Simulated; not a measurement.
## Sc2Te3 with Sb replacing Sc: Gradients around a point defect

Defect: Sb replacing Sc, neutral cell, 20 atoms; a cell of Sc2Te3 (space group Fddd) built from a measured structure from the Crystallography Open Database (COD), with all atoms left at the host's positions.

Space group C2 (No. 5); a = 8.2223, b = 24.6085, c = 7.1212 Å, β = 125.26°.

```
site  Wyckoff  site symmetry       x       y       z
 Sc1       2b              2  0.5000  0.3320  0.5000
 Sc2       2b              2  0.5000  0.1680  0.5000
 Sc3       2a              2  0.0000  0.4180  0.0000
 Sc4       2a              2  0.0000  0.5820  0.0000
  Sb       2b              2  0.5000  0.0003  0.5000
 Sc6       2b              2  0.5000  0.4997  0.5000
 Sc7       2a              2  0.0000  0.7497  0.0000
 Sc8       2a              2  0.0000  0.2503  0.0000
 Te9       4c              1  0.7459  0.7500  0.5000
Te11       4c              1  0.2541  0.5000  0.0000
Te13       4c              1  0.7498  0.4167  0.4997
Te15       4c              1  0.2501  0.5832  0.5003
Te17       4c              1  0.7502  0.3333  0.0003
Te19       4c              1  0.7500  0.6668  0.9997
```

One atom of each set is listed; the run and its k-mesh use a cell of 20 atoms with edges of 13.61, 12.97, 7.12 Å.

The numbers come from a DFT calculation (PBE, plane waves and PAW, scalar-relativistic, 420 eV cutoff, Γ-centred 3×3×3 k-points, Fermi–Dirac smearing 0.01 eV).

V_zz is the principal component of the electric field gradient with the largest magnitude, η = (V_xx − V_yy)/V_zz and C_Q = eQV_zz/h.

Moments used: Q(121Sb) = -543.0 mb; Q(45Sc) = -220.0 mb. A dash for C_Q marks nuclei without such a moment.

**Question.** List the sites by distance from the defect with their parameters.

**Answer.** The run is not spin-polarised.

| site | atoms alike | distance (Å) | to the next image (Å) | V_zz (10²¹ V/m²) | η | C_Q (MHz) |
| --- | --- | --- | --- | --- | --- | --- |
| Sb | 1 | 0.00 | 7.12 | 7.35 | 0.05 | -96.5 |
| Te15 | 2 | 2.90 | 6.49 | 22.8 | 0.34 | – |
| Te11 | 2 | 2.91 | 5.01 | 22.9 | 0.08 | – |
| Te13 | 2 | 2.91 | 6.50 | 19.07 | 0.07 | – |
| Sc4 | 1 | 4.09 | 4.09 | -0.93 | 0.80 | 4.94 |
| Sc3 | 1 | 4.10 | 4.10 | -1.35 | 0.42 | 7.18 |
| Te9 | 2 | 6.48 | 6.49 | 4.45 | 0.58 | – |
| Sc8 | 1 | 7.11 | 7.11 | 1.12 | 0.08 | -5.93 |

The nearest sites are listed, then the nearest (where missing) and the farthest of each element: 8 of 14 sites, with |V_zz| up to 4.13 on the others.

In the pure host the sites of Sc and Te aren't cubic and carry a gradient already, which isn't given here, so their values aren't the defect's effect alone.

The impurity has 6 Te at 2.90–2.91 Å.

The defect repeats with the cell of 20 atoms, so it feels its images. Sc4, Sc3, Te9 and Sc8 lie about as near to a second image as to the first, so V_zz and η there (zeros too) aren't those beside a lone defect. The gap on the mesh is only 0.18 eV, so the electronic state itself may be unsound. Without spin–orbit coupling the gradients at and beside Te can be off by some per cent, at some sites by far more. With a gap of 0.2 eV on this mesh, small gradients can still move by 0.1 × 10²¹ V/m² or more as the k-mesh gets denser. The neighbours have not yet relaxed around the defect (largest force 0.72 eV/Å), and relaxing can change the values around it severalfold.

Timing: the run behind this (20 atoms in its input) took 3.6 min of wall time on one thread of Arm Neoverse V2. The command was `dft run input.yaml --threads 1 --pin off --max-ram 3072MiB --backend cpu --events-out ev --progress --plain --runs-dir out`. The machine was shared with other jobs. The program was a development build.
